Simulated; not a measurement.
BeH2O2: do the settings matter for the field gradients?

Cell: a structure deposited in the COD, atoms as given.

```cif
data_BeH2O2
_symmetry_space_group_name_H-M 'P2_12_12_1'
_symmetry_Int_Tables_number 19
_cell_length_a 4.5260
_cell_length_b 4.6318
_cell_length_c 7.0192
_cell_angle_alpha 90.000
_cell_angle_beta 90.000
_cell_angle_gamma 90.000
loop_
_atom_site_label
_atom_site_type_symbol
_atom_site_symmetry_multiplicity
_atom_site_Wyckoff_symbol
_atom_site_fract_x
_atom_site_fract_y
_atom_site_fract_z
Be Be 4 a 0.0327 0.7056 0.6270
H5 H 4 a 0.2734 0.0949 0.5643
H9 H 4 a 0.3528 0.4303 0.7805
O13 O 4 a 0.1894 0.1063 0.0454
O17 O 4 a 0.1522 0.4145 0.7286
```

One atom of each set is listed.

Reference run. All values are calculated (DFT, PBE, plane waves and PAW, scalar-relativistic, 420 eV cutoff, Γ-centred 5×5×3 k-points, Fermi–Dirac smearing 0.02 eV), not measured.

Question: The input is changed as follows: `kpoints.mp_grid.grid`: [5, 5, 3] → [4, 4, 2]. What happens to V_zz (10²¹ V/m²) and η?

Answer: 

| site | V_zz reference | η reference | V_zz changed | η changed |
| --- | --- | --- | --- | --- |
| Be | -0.068 | 0.70 | -0.068 | 0.70 |
| H5 | 4.42 | 0.05 | 4.42 | 0.05 |
| H9 | 3.65 | 0.05 | 3.65 | 0.05 |
| O13 | 10.60 | 0.50 | 10.61 | 0.50 |
| O17 | 10.82 | 0.50 | 10.82 | 0.50 |

No V_zz moves by more than 0.01. SCF iterations: 7 and 7. In the changed run the k-mesh is coarser than the standard one, yet the gradients stay close to the reference.

On the reference run: At this cell the principal stresses reach 7 GPa in size with PBE, which can matter for small gradients. The largest force is 1.1 eV/Å, so the atoms aren't at the calculated equilibrium and relaxing them would move these values.

Of two timed runs behind this (inputs of 20 atoms), the shorter took 16 s of wall time and the longer 23 s, on one thread of Arm Neoverse V1. Launch command: `dft run input.yaml --threads 1 --pin off --max-ram 2560MiB --backend cpu --events-out ev --progress --plain --runs-dir out`. The hosts were shared, so the times are rough. The program was a development build.
